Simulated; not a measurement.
# AgI: response to strain

AgI is deformed so: zz strain of +1 %. What stress and forces result, by LAPW, PAW and all-electron datasets made for the crystal?

Program: an electronic-structure code. Level of theory: DFT PBEsol, scalar-relativistic. These are calculated values, not measurements.

### Step 1. Starting point

Symmetry: P4/nmm, No. 129, tetragonal system. The conventional cell has a = 4.580 Å, b = 4.580 Å, c = 6.000 Å, α = 90.00°, β = 90.00°, γ = 90.00°. Ag (site symmetry -4m2) has 4 I at 2.91 Å and 4 Ag at 3.24 Å as nearest neighbours. I (site symmetry 4mm) is surrounded by 4 Ag at 2.91 Å.

As a file:

```
Ag I
1.0
     4.58000    0.00000    0.00000
     0.00000    4.58000    0.00000
     0.00000    0.00000    6.00000
Ag I
2 2
Cartesian
  0.0000 0.0000 0.0000
  2.2900 2.2900 0.0000
  2.2900 0.0000 1.8000
  0.0000 2.2900 4.2000
```

Atoms are numbered in the order of the input: Ag1, Ag2, I3, I4.

### Step 2. After the deformation

Space group P4/nmm before, P4/nmm after.

### Step 3. All-electron LAPW

Contents of input.yaml:

```yaml
crystal:
  lattice:
    - [4.58, 0.0, 0.0]
    - [0.0, 4.58, 0.0]
    - [0.0, 0.0, 6.06]
  atoms:
    - { symbol: Ag, position: [0.0, 0.0, 0.0] }
    - { symbol: Ag, position: [0.5, 0.5, 0.0] }
    - { symbol: I, position: [0.5, 0.0, 0.3] }
    - { symbol: I, position: [0.0, 0.5, 0.7] }
kpoints:
  mp_grid: { grid: [5, 5, 4] }
  band_path:
    path:
      - [0.0, 0.0, 0.0]
      - [0.0, 0.5, 0.0]
      - [0.5, 0.5, 0.0]
      - [0.0, 0.0, 0.0]
      - [0.0, 0.0, 0.5]
      - [0.0, 0.5, 0.5]
      - [0.5, 0.5, 0.5]
      - [0.0, 0.0, 0.5]
      - [0.0, 0.5, 0.0]
    npoints: 5
scf:
  occupations: { method: fermi_dirac, width: 0.01 }
hamiltonian:
  xc: pbesol
  pseudopotentials: { kind: all_electron, lapw: { basis_error: 0.001 } }
output:
  forces: true
  stress: true
  eigenvalues: true
```

Command:

```bash
$ dft run input.yaml --threads 1 --pin off --max-ram 6144MiB --backend cpu --events-out ev --progress --plain --runs-dir out
```

Output, cut to the lines that bear on the results:

```text
LAPW: plane waves up to 7.690 Å⁻¹, error target 1.0e-3 eV per atom; small_component_spin mean_spin; Ag in spheres of 1.485 Å, 19 of its electrons in bands, Dirac shells []; I in spheres of 1.439 Å, 25 of its electrons in bands, Dirac shells []
[...]
Pseudopotentials: kind: all_electron
Pseudopotential: Ag, LAPW, valence charge 19, Koelling and Harmon's equation, gaussian nucleus
Pseudopotential: I, LAPW, valence charge 25, Koelling and Harmon's equation, gaussian nucleus
Functional definition: PBEsol
[...]
Crystal: 4 atoms, lattice volume = 127.117 Å³
Basis set: ecut = 225.32550740861643 eV, 1007 PW (Γ), exchange–correlation at level 2
Bands: 53, of which v1, the nominal top of the filled ones, is band 44 counted from 1 (43 counted from 0)
Symmetry: 16 space group operations
Space group: P4/nmm (ITA 129), of the structure as read, at distance tolerance 5.0e-5 Å
k-points: 18 of 100
[...]
SCF iter   1: F=—  HF=-676299.506650 eV  |F-HF|=—  |Δ(HF+E_count)|=         —  Δρ=1.07e-2  dr2=2.73e-1  ethr=3.09e-4  ⟨swp⟩=3.0  Hψ=6214  notcnv=0
[...]
the basis was enlarged: its passes take 65.5 KiB over the memory plan, 1 of 1 planned eigensolver slots
[...]
SCF iter   9: F=-676299.264728 eV  HF=-676299.264728 eV  |F-HF|=1.41e-8  |Δ(HF+E_count)|=   6.47e-7  Δρ=5.16e-6  dr2=7.40e-8  ethr=6.44e-10  ⟨swp⟩=3.0  Hψ=2913  notcnv=0
[...]
NSCF: frozen V_eff on 41 k-points
SCF converged after 9 iterations
Free energy (F): -676299.264728 eV
[...]
E sigma→0 (E₀):  -676299.264728 eV
Fermi energy:    9.518148 eV
[...]
--- Forces (eV/Å), atoms counted from 1 ---
  atom   1  Ag     0.00000000     0.00000000     0.00000000
  atom   2  Ag     0.00000000     0.00000000     0.00000000
  atom   3  I     -0.00000000     0.00000000    -0.54721071
  atom   4  I     -0.00000000     0.00000000     0.54721071
[...]
--- Stress (GPa, compression-positive) ---
       -2.690635       0.000000       0.000000
        0.000000      -2.690635       0.000000
        0.000000       0.000000      -2.182891
  P = ⅓ Tr σ = -2.5214 GPa (-25.214 kbar)
--- Band table (eV; the first three rows and the last of 18) ---
[...]
```

Run time: 39 s. Hardware: 1 thread of Intel Xeon Platinum 8488C (Sapphire Rapids), shared host; peak memory 0.43 GiB.

Result: pressure -2.52 GPa; gap 1.18 eV, direct at Γ; largest force 0.547 eV/Å.

### Step 4. Frozen-core PAW

Contents of input.yaml:

```yaml
crystal:
  lattice:
    - [4.58, 0.0, 0.0]
    - [0.0, 4.58, 0.0]
    - [0.0, 0.0, 6.06]
  atoms:
    - { symbol: Ag, position: [0.0, 0.0, 0.0] }
    - { symbol: Ag, position: [0.5, 0.5, 0.0] }
    - { symbol: I, position: [0.5, 0.0, 0.3] }
    - { symbol: I, position: [0.0, 0.5, 0.7] }
kpoints:
  mp_grid: { grid: [5, 5, 4] }
scf:
  occupations: { method: fermi_dirac, width: 0.01 }
hamiltonian:
  xc: pbesol
  pseudopotentials: { kind: paw }
output:
  forces: true
  stress: true
  eigenvalues: true
  efg: { contact_densities: true }
```

Command:

```bash
$ dft run input.yaml --threads 1 --pin off --max-ram 6144MiB --backend cpu --events-out ev --progress --plain --runs-dir out
```

Output:

```text
Ag, I: output.efg is read without spin–orbit coupling, which moves field gradients at and beside such atoms by some per cent and up to a factor of two; PAW files take it under magnetization.noncollinear and magnetization.spin_orbit
Engine: dft
Pseudopotentials: kind: paw
Pseudopotential: Ag, paw, valence charge 19, recommended cutoff 420 eV (normal)
Pseudopotential: I, paw, valence charge 17, recommended cutoff 420 eV (normal)
[... 1 set-up line as earlier in the session ...]
  exchange = pbesol_x
  correlation = pbesol_c
Crystal: 4 atoms, lattice volume = 127.117 Å³
Basis set: ecut = 420 eV, 2493 PW (Γ), exchange–correlation on 64×64×90 points (8 copies of the dense FFT grid, shifted against one another)
Bands: 44, of which v1, the nominal top of the filled ones, is band 36 counted from 1 (35 counted from 0)
[... 2 set-up lines as earlier in the session ...]
k-points: 18 of 100
Non-local potential: Ag, projectors of the file, l = 0: 3, l = 1: 2, l = 2: 2, l = 3: 1
Non-local potential: I, projectors of the file, l = 0: 2, l = 1: 2, l = 2: 2, l = 3: 2
PAW form: soft (Blöchl's): semilocal exchange-correlation on the pseudo side does not see the compensation charge
PAW frozen core: Ag, regenerated for the run's functional, and the local potential with it (the file was generated under x = pbe(κ = 0.804, μ = 0.2195149727645171), c = pbe(β = 0.06672455060314922))
PAW frozen core: I, regenerated for the run's functional, and the local potential with it (the file was generated under x = pbe(κ = 0.804, μ = 0.2195149727645171), c = pbe(β = 0.06672455060314922))
PAW one-centre angular grid: Ag, 590 points (default); XC on 64 Gauss nodes
PAW one-centre angular grid: I, 590 points (default); XC on 64 Gauss nodes
Initial density: superposition of atomic densities (neutral atoms: chi_scale 0, normalization atom), corrected by the library's trained network
Initial wavefunctions: pseudopotential atomic-orbital guess
Functional: x = pbesol(κ = 0.804, μ = 0.12345679012345678), c = pbesol(β = 0.046)
SCF iter   1: F=—  HF=-29909.743473 eV  |F-HF|=—  |Δ(HF+E_count)|=         —  Δρ=4.46e-3  dr2=2.59e-2  ethr=1.77e-3  ⟨swp⟩=8.3  Hψ=3481  notcnv=0
preconditioner: auto → Resta (q_TF=auto, 2.482 Å⁻¹)  ε∞=5.3  [insulator: Δε(μ)=1.133 eV  Ē_g=9.541 eV  σ=0.010 eV  W_gap=1.00  n_scr=28 (ndim 8)  ℏωp=19.8 eV  f_vac=0.148  D(μ)=0.00/eV (n_scr^D=0)  ε∞_Penn≈5.3]
SCF iter   2: F=—  HF=-29909.736713 eV  |F-HF|=—  |Δ(HF+E_count)|=   6.76e-3  Δρ=1.48e-3  dr2=4.22e-3  ethr=3.59e-5  ⟨swp⟩=2.1  Hψ=1324  notcnv=0  defer=45
SCF iter   3: F=—  HF=-29909.736023 eV  |F-HF|=—  |Δ(HF+E_count)|=   6.90e-4  Δρ=6.05e-4  dr2=6.32e-4  ethr=5.86e-6  ⟨swp⟩=2.7  Hψ=1164  notcnv=0  defer=27
automatic band count: iteration 3 solves 43 bands in place of 44: the levels show a gap, and the empty bands left out lie too high to hold charge; the band table lists the bands solved (type scf.n_extra_bands for more)
SCF iter   4: F=—  HF=-29909.736038 eV  |F-HF|=—  |Δ(HF+E_count)|=   1.49e-5  Δρ=1.64e-4  dr2=5.53e-5  ethr=8.78e-7  ⟨swp⟩=2.1  Hψ=1135  notcnv=0  defer=27
SCF iter   5: F=—  HF=-29909.736095 eV  |F-HF|=—  |Δ(HF+E_count)|=   5.75e-5  Δρ=5.71e-5  dr2=7.65e-6  ethr=7.68e-8  ⟨swp⟩=2.0  Hψ=1047  notcnv=0  defer=27
SCF iter   6: F=—  HF=-29909.736105 eV  |F-HF|=—  |Δ(HF+E_count)|=   9.95e-6  Δρ=1.47e-5  dr2=4.16e-7  ethr=1.06e-8  ⟨swp⟩=2.0  Hψ=1063  notcnv=0  defer=27
SCF iter   7: F=-29909.736106 eV  HF=-29909.736106 eV  |F-HF|=3.80e-8  |Δ(HF+E_count)|=   1.01e-6  Δρ=4.69e-6  dr2=2.66e-8  ethr=1.39e-10  ⟨swp⟩=10.6  Hψ=3526  notcnv=0
SCF 1 converged in 7 iterations: F = -29909.736106 eV  dr2 = 2.66e-8
SCF converged after 7 iterations
Free energy (F): -29909.736106 eV
Harris-Foulkes:  -29909.736106 eV  (|F-HF|=3.80e-8)
Internal energy: -29909.736106 eV  (E = F + TS)
E sigma→0 (E₀):  -29909.736106 eV
Fermi energy:    8.112656 eV
--- Per-component energies (eV) ---
  E_band       = -1501.381359
  E_kinetic    = 1431.913780
  E_local      = -10942.331683  (includes V_loc(G=0)·N_el)
  E_nonlocal   = -7.716304
  E_hartree    = 5199.714181
  E_xc         = -617.447046
  E_vxc        = -719.887383  (∫ρ·V_xc dr)
  E_paw        = -17146.526046  (= ΣΔE_a)
  E_vpaw       = -1662.794742  (= ΣTr[D̂ρ^β])
  E_aug_tail   = 0.000641  (compensation charges beyond the density's cutoff)
  E_ewald      = -7828.813392
  E_core_change = 1.469762  (= ΣΔE_core)
  E_smearing   = -0.000000  (= −TS)
  E_closure    = 0.000000  (closes the sum)
  Σ components = -29909.736106   (vs F -29909.736106, Δ=0.00e0)
--- Forces (eV/Å), atoms counted from 1 ---
  atom   1  Ag     0.00000000     0.00000000     0.00000000
  atom   2  Ag     0.00000000     0.00000000     0.00000000
  atom   3  I      0.00000000     0.00000000    -0.54857823
  atom   4  I      0.00000000     0.00000000     0.54857823
  max |Σ_I F_I| component: 1.11e-16 eV/Å
--- Stress (GPa, compression-positive) ---
       -2.698917       0.000000       0.000000
        0.000000      -2.698917       0.000000
        0.000000       0.000000      -2.193497
  P = ⅓ Tr σ = -2.5304 GPa (-25.304 kbar)
--- PAW observables at the nuclei: V_zz in 10²¹ V/m², potentials from the cell's mean, atoms counted from 1 ---
  atom   1  Ag V_zz =    -0.679867   η = 0.0000   by run symmetry: allowed
            electrostatic potential = -7474.524372 V   contact ρ = 946955.002447 e/Å³
  atom   2  Ag V_zz =    -0.679867   η = 0.0000   by run symmetry: allowed
            electrostatic potential = -7474.524372 V   contact ρ = 946955.002447 e/Å³
  atom   3  I  V_zz =   +12.099169   η = 0.0000   by run symmetry: allowed
            electrostatic potential = -8888.343517 V   contact ρ = 1601690.914650 e/Å³
  atom   4  I  V_zz =   +12.099169   η = 0.0000   by run symmetry: allowed
            electrostatic potential = -8888.343517 V   contact ρ = 1601690.914650 e/Å³
--- Band table (eV; the first three rows and the last of 18) ---
  k-point 0: bands = ["-82.9912", "-82.9893", "-46.5430", "-46.5430", "-46.5232", "-46.5232", "-46.5167", "-46.5133", "-37.1268", "-37.1265", "-37.1180", "-37.1180", "-37.1174", "-37.1174", "-37.0867", "-37.0863", "-37.0854", "-37.0847", "-5.2048", "-4.5922", "2.8240", "3.4071", "3.4698", "3.4698", "3.6523", "4.1352", "4.1352", "4.6699", "4.8785", "4.9021", "5.3190", "5.6776", "5.6776", "6.7559", "7.5212", "7.5212", "8.6971", "10.8893", "11.5588", "12.7296", "12.7296", "13.7154", "16.3164"]
  k-point 1: bands = ["-82.9912", "-82.9893", "-46.5430", "-46.5430", "-46.5232", "-46.5232", "-46.5167", "-46.5133", "-37.1268", "-37.1265", "-37.1180", "-37.1180", "-37.1173", "-37.1173", "-37.0867", "-37.0864", "-37.0853", "-37.0847", "-5.1322", "-4.6740", "2.8731", "3.3124", "3.3889", "3.3889", "3.6526", "4.2063", "4.2063", "4.6815", "4.8793", "4.9020", "5.3190", "5.8813", "5.8813", "6.5106", "7.2349", "7.2349", "9.5115", "11.0542", "11.6653", "12.8821", "12.9976", "12.9976", "15.2339"]
  k-point 2: bands = ["-82.9912", "-82.9893", "-46.5430", "-46.5430", "-46.5232", "-46.5232", "-46.5167", "-46.5133", "-37.1268", "-37.1265", "-37.1181", "-37.1181", "-37.1173", "-37.1173", "-37.0866", "-37.0865", "-37.0853", "-37.0847", "-5.0136", "-4.8018", "2.9794", "3.1612", "3.3232", "3.3232", "3.6530", "4.2589", "4.2589", "4.6931", "4.8625", "4.9019", "5.3190", "6.2393", "6.2393", "6.3776", "6.8028", "6.8028", "10.6712", "11.3661", "11.4210", "12.1444", "13.3304", "13.3304", "14.1773"]
  k-point 17: bands = ["-82.9903", "-82.9902", "-46.5446", "-46.5427", "-46.5237", "-46.5218", "-46.5152", "-46.5148", "-37.1265", "-37.1265", "-37.1181", "-37.1180", "-37.1175", "-37.1174", "-37.0863", "-37.0863", "-37.0851", "-37.0851", "-4.7332", "-4.7097", "3.2176", "3.4050", "3.7570", "3.7892", "3.8865", "3.9497", "4.2427", "4.2632", "4.6164", "4.7070", "4.7618", "4.8367", "5.2696", "5.8022", "5.9539", "6.4319", "11.4104", "11.9049", "12.1257", "12.8190", "14.7179", "15.0374", "15.0993"]
```

Run time: 7.1 s. Hardware: 1 thread of Intel Xeon Platinum 8488C (Sapphire Rapids), shared host; peak memory 0.5 GiB.

Result: pressure -2.53 GPa; gap on the k mesh 1.18 eV; largest force 0.549 eV/Å; Vzz Ag1 -0.68 (η = 0.00), I3 12.10 (η = 0.00) (10²¹ V/m²).

[end of part 1 of 2]
